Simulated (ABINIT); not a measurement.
# ZrC (Fm-3m) in ABINIT: further runs, part 2 of 2

ABINIT 10.8.3 (patched build). The steps go on from the part before.

## (3) Single point, LDA (cell relaxed)

Input file run.abi:

```
# Pseudopotentials
pp_dirpath "./"
pseudos "Zr.upf, C.upf"

# Structure
acell 3.2834369741 3.2834369741 3.2834369741 Angstrom
rprim
     0.0000000000     0.7071067812     0.7071067812
     0.7071067812     0.0000000000     0.7071067812
     0.7071067812     0.7071067812     0.0000000000
ntypat 2
znucl 40 6
natom 2
typat 1 2
xcart
     4.3874537719     4.3874537719     4.3874537719
     0.0000000000     0.0000000000     0.0000000000
chkprim 0
chksymtnons 0
tolsym 1.0e-6

# Plane-wave basis
ecut 41.0

# k points
kptopt 1
ngkpt 8 8 8
nshiftk 1
shiftk 0.0 0.0 0.0

# Exchange and correlation
ixc 7

# Bands and occupations
nband 12
occopt 3
tsmear 0.05 eV

# SCF cycle
nstep 100
tolvrs 1.0e-10

# Output
iomode 3
prtwf 0
prtden 0
prteig 0
prtebands 0
enunit 2
```

Potentials or basis: PseudoDojo NC SR LDA v0.4.1 standard.

On the command line:

```
mpirun --bind-to none -np 4 abinit run.abi > log 2>&1
```

run.abo:

```text
.Version 10.8.3 of ABINIT
 Symmetries : space group Fm -3 m (#225); Bravais cF (face-center cubic)
================================================================================
 Values of the parameters that define the memory need of the present run
     intxc =       0    ionmov =       0      iscf =       7    lmnmax =       6
     lnmax =       6     mgfft =      36  mpssoang =       3    mqgrid =    3001
     natom =       2  nloc_mem =       1    nspden =       1   nspinor =       1
    nsppol =       1      nsym =      48    n1xccc =    2501    ntypat =       2
    occopt =       3   xclevel =       1
       mpw =        2148          nfft =       46656          nkpt =          29
================================================================================
================================================================================

--------------------------------------------------------------------------------
------------- Echo of variables that govern the present computation ------------
--------------------------------------------------------------------------------
 -outvars: echo values of preprocessed input variables --------
            acell      6.2047966327E+00  6.2047966327E+00  6.2047966327E+00 Bohr
              amu      9.12240000E+01  1.20110000E+01
          chkprim           0
      chksymtnons           0
             ecut      4.10000000E+01 Hartree
           enunit           2
              ixc           7
         kptrlatt        8    0    0      0    8    0      0    0    8
          kptrlen      4.96383731E+01
            natom           2
            nband          12
            ngfft          36      36      36
             nkpt          29
            nstep         100
             nsym          48
           ntypat           2
           occopt           3
           prtden           0
        prtebands           0
           prteig           0
            prtwf           0
            rprim      0.0000000000E+00  7.0710678120E-01  7.0710678120E-01
                       7.0710678120E-01  0.0000000000E+00  7.0710678120E-01
                       7.0710678120E-01  7.0710678120E-01  0.0000000000E+00
          spgroup         225
           tolsym      1.00000000E-06
           tolvrs      1.00000000E-10
           tsmear      1.83746611E-03 Hartree
            typat      1  2
           xangst      2.3217405484E+00  2.3217405484E+00  2.3217405484E+00
                      -1.6241255476E-09 -1.6241254349E-09 -1.6241255476E-09
            xcart      4.3874537719E+00  4.3874537719E+00  4.3874537719E+00
                      -3.0691524791E-09 -3.0691522660E-09 -3.0691524791E-09
             xred      4.9999999965E-01  4.9999999965E-01  4.9999999965E-01
                      -3.4976462698E-10 -3.4976467556E-10 -3.4976462698E-10
            znucl       40.00000    6.00000

================================================================================

 chkinp: Checking input parameters for consistency.

================================================================================
== DATASET  1 ==================================================================

--- !DatasetInfo
iteration_state: {dtset: 1, }
dimensions: {natom: 2, nkpt: 29, mband: 12, nsppol: 1, nspinor: 1, nspden: 1, mpw: 2148, }
cutoff_energies: {ecut:  41.0, pawecutdg:  -1.0, }
electrons: {nelect:   1.60000000E+01, charge:   0.00000000E+00, occopt:   3.00000000E+00, tsmear:   1.83746611E-03, }
meta: {optdriver: 0, ionmov: 0, optcell: 0, iscf: 7, paral_kgb: 0, }
...

 Exchange-correlation functional for the present dataset will be:
  LDA: Perdew-Wang 92 LSD fit to Ceperley-Alder data - ixc=7
  J.P.Perdew and Y.Wang, PRB 45, 13244 (1992)

 Real(R)+Recip(G) space primitive vectors, cartesian coordinates (Bohr,Bohr^-1):
[... 59 lines left out ...]
convergence: {deltae:  1.279E-13, res2:  7.018E-12, residm:  1.934E-05, diffor: null, }
etotal    :  -5.67856111E+01
entropy   :   0.00000000E+00
fermie    :   4.24009192E-01
cartesian_stress_tensor: # hartree/bohr^3
- [  2.29377058E-06,   0.00000000E+00,   0.00000000E+00, ]
- [  0.00000000E+00,   2.29377058E-06,   0.00000000E+00, ]
- [  0.00000000E+00,   0.00000000E+00,   2.29377058E-06, ]
pressure_GPa:  -6.7485E-02
xred      :
- [  5.0000E-01,   5.0000E-01,   5.0000E-01, Zr]
- [ -3.4976E-10,  -3.4976E-10,  -3.4976E-10,  C]
cartesian_forces: # hartree/bohr
- [ -0.00000000E+00,  -0.00000000E+00,  -0.00000000E+00, ]
- [ -0.00000000E+00,  -0.00000000E+00,  -0.00000000E+00, ]
force_length_stats: {min:   0.00000000E+00, max:   0.00000000E+00, mean:   0.00000000E+00, }
...

 Integrated electronic density in atomic spheres:
 ------------------------------------------------
 Atom  Sphere_radius  Integrated_density
    1        2.00000          8.40051852
    2        2.00000          3.84471686
================================================================================

 ----iterations are completed or convergence reached----

 Mean square residual over all n,k,spin=   12.515E-08; max=  19.342E-06
 reduced coordinates (array xred) for    2 atoms
       0.499999999650      0.499999999650      0.499999999650
      -0.000000000350     -0.000000000350     -0.000000000350
 rms dE/dt=  0.0000E+00; max dE/dt=  0.0000E+00; dE/dt below (all hartree)
    1       0.000000000000      0.000000000000      0.000000000000
    2       0.000000000000      0.000000000000      0.000000000000

 cartesian coordinates (angstrom) at end:
    1      2.32174054840479     2.32174054840479     2.32174054840479
    2     -0.00000000162413    -0.00000000162413    -0.00000000162413

 cartesian forces (hartree/bohr) at end:
    1     -0.00000000000000    -0.00000000000000    -0.00000000000000
    2     -0.00000000000000    -0.00000000000000    -0.00000000000000
 frms,max,avg= 0.0000000E+00 0.0000000E+00   0.000E+00  0.000E+00  0.000E+00 h/b

 cartesian forces (eV/Angstrom) at end:
    1     -0.00000000000000    -0.00000000000000    -0.00000000000000
    2     -0.00000000000000    -0.00000000000000    -0.00000000000000
 frms,max,avg= 0.0000000E+00 0.0000000E+00   0.000E+00  0.000E+00  0.000E+00 e/A
 length scales=  6.204796632728  6.204796632728  6.204796632728 bohr
              =  3.283436974100  3.283436974100  3.283436974100 angstroms
 Fermi (or HOMO) energy (hartree) =   0.42401   Average Vxc (hartree)=  -0.47192
 Eigenvalues (hartree) for nkpt=  29  k points:
 kpt#   1, nband= 12, wtk=  0.00195, kpt=  0.0000  0.0000  0.0000 (reduced coord)
  -1.33199   -0.51378   -0.51378   -0.51378    0.01025    0.46109    0.46109    0.46109
   0.46426    0.46426    0.46426    0.53262
      occupation numbers for kpt#   1
   2.00000    2.00000    2.00000    2.00000    2.00000    0.00000    0.00000    0.00000
   0.00000    0.00000    0.00000    0.00000
 prteigrs : prtvol=0 or 1, do not print more k-points.

 Fermi (or HOMO) energy (eV) =  11.53788   Average Vxc (eV)= -12.84162
 Eigenvalues (   eV  ) for nkpt=  29  k points:
 kpt#   1, nband= 12, wtk=  0.00195, kpt=  0.0000  0.0000  0.0000 (reduced coord)
 -36.24529  -13.98078  -13.98078  -13.98078    0.27904   12.54696   12.54696   12.54696
  12.63307   12.63307   12.63307   14.49345
 prteigrs : prtvol=0 or 1, do not print more k-points.

--- !EnergyTerms
iteration_state     : {dtset: 1, }
comment             : Components of total free energy in Hartree
kinetic             :  1.84807927962364E+01
hartree             :  6.10736572826224E+00
xc                  : -1.21627046454528E+01
Ewald energy        : -4.77607475653380E+01
psp_core            :  2.20003804760510E+00
local_psp           : -2.87089005806272E+01
non_local_psp       :  5.05865000241332E+00
internal            : -5.67855062169009E+01
'-kT*entropy'       : -1.04905238700509E-04
total_energy        : -5.67856111221396E+01
total_energy_eV     : -1.54521519745862E+03
band_energy         : -3.66286631919293E+00
...

 Cartesian components of stress tensor (hartree/bohr^3)
  sigma(1 1)=  2.29377058E-06  sigma(3 2)=  0.00000000E+00
  sigma(2 2)=  2.29377058E-06  sigma(3 1)=  0.00000000E+00
  sigma(3 3)=  2.29377058E-06  sigma(2 1)=  0.00000000E+00

-Cartesian components of stress tensor (GPa)         [Pressure= -6.7485E-02 GPa]
- sigma(1 1)=  6.74850605E-02  sigma(3 2)=  0.00000000E+00
- sigma(2 2)=  6.74850605E-02  sigma(3 1)=  0.00000000E+00
- sigma(3 3)=  6.74850605E-02  sigma(2 1)=  0.00000000E+00

== END DATASET(S) ==============================================================
================================================================================

 -outvars: echo values of variables after computation  --------
            acell      6.2047966327E+00  6.2047966327E+00  6.2047966327E+00 Bohr
           etotal     -5.6785611122E+01
            fcart     -0.0000000000E+00 -0.0000000000E+00 -0.0000000000E+00
                      -0.0000000000E+00 -0.0000000000E+00 -0.0000000000E+00
            rprim      0.0000000000E+00  7.0710678120E-01  7.0710678120E-01
                       7.0710678120E-01  0.0000000000E+00  7.0710678120E-01
                       7.0710678120E-01  7.0710678120E-01  0.0000000000E+00
           strten      2.2937705847E-06  2.2937705847E-06  2.2937705847E-06
                       0.0000000000E+00  0.0000000000E+00  0.0000000000E+00
           xangst      2.3217405484E+00  2.3217405484E+00  2.3217405484E+00
                      -1.6241255476E-09 -1.6241254349E-09 -1.6241255476E-09
             xred      4.9999999965E-01  4.9999999965E-01  4.9999999965E-01
                      -3.4976462698E-10 -3.4976467556E-10 -3.4976462698E-10
 Calculation completed.
```

Hardware: 4 MPI ranks of Arm Neoverse V1, shared host.

What came out:

| Quantity | Value |
| --- | --- |
| Free energy | -1545.2152 eV |
| Pressure | -0.1 GPa |
| Band gap on the k mesh | none (metal or under the smearing width) |
| Valence electrons inside the program's atomic spheres | Zr 8.40; C 3.84 |

## (4) Single point, LDA

Edit run.abi of step 3 so:

```diff
@@ -5,3 +5,3 @@
 # Structure
-acell 3.2834369741 3.2834369741 3.2834369741 Angstrom
+acell 6.3204064841 6.3204064841 6.3204064841
 rprim
@@ -14,11 +14,8 @@
 typat 1 2
-xcart
-     4.3874537719     4.3874537719     4.3874537719
+xred
+     0.5000000000     0.5000000000     0.5000000000
      0.0000000000     0.0000000000     0.0000000000
-chkprim 0
-chksymtnons 0
-tolsym 1.0e-6
 
 # Plane-wave basis
-ecut 41.0
+ecut 31.0
 
@@ -48,2 +45 @@
 prtebands 0
-enunit 2
```

On the command line:

```
mpirun --bind-to none -np 4 abinit run.abi > log 2>&1
```

It converged, with:

| Property | Result |
| --- | --- |
| Free energy | -1545.1236 eV |
| Band gap on the k mesh | none (metal or under the smearing width) |
| Valence electrons inside the program's atomic spheres | Zr 8.35; C 3.76 |

Levels at points of the mesh, in eV from the Fermi level:
```tsv
k point	band 5	band 6	band 7	band 8	band 9	band 10	band 11	band 12
(0.00, 0.00, 0.00)	-11.07	1.00	1.00	1.00	1.08	1.08	1.08	2.79
(0.50, 0.00, 0.00)	-8.01	-5.20	-2.83	-2.83	4.40	4.40	5.21	6.55
(0.50, 0.50, 0.00)	-9.86	-2.02	-1.70	0.11	0.11	4.40	5.54	5.54
```

Caveat: the cutoff is too short for stress, so the log's stress isn't used.

## (5) The runs side by side

```csv
task,cell,cutoff (eV),cell freedom (optcell),optimiser (ionmov),cutoff smearing ecutsm (Ha),force stop (Ha/bohr),gap on the mesh (eV),pressure (GPa)
relaxation of cell and atoms,relaxed,1116,2,2,0.5,2e-05,none,0.0
single point,cell relaxed,1116,-,-,-,-,none,-0.1
single point,as given,844,-,-,-,-,none,-
```

Alike in all rows: level LDA; potentials or basis PseudoDojo NC SR LDA v0.4.1 standard; no spin polarisation; k mesh 8 × 8 × 8; smearing fermi-dirac 0.05 eV.

Total energies depend on the potentials used, so only differences within one code and one set of settings carry meaning.
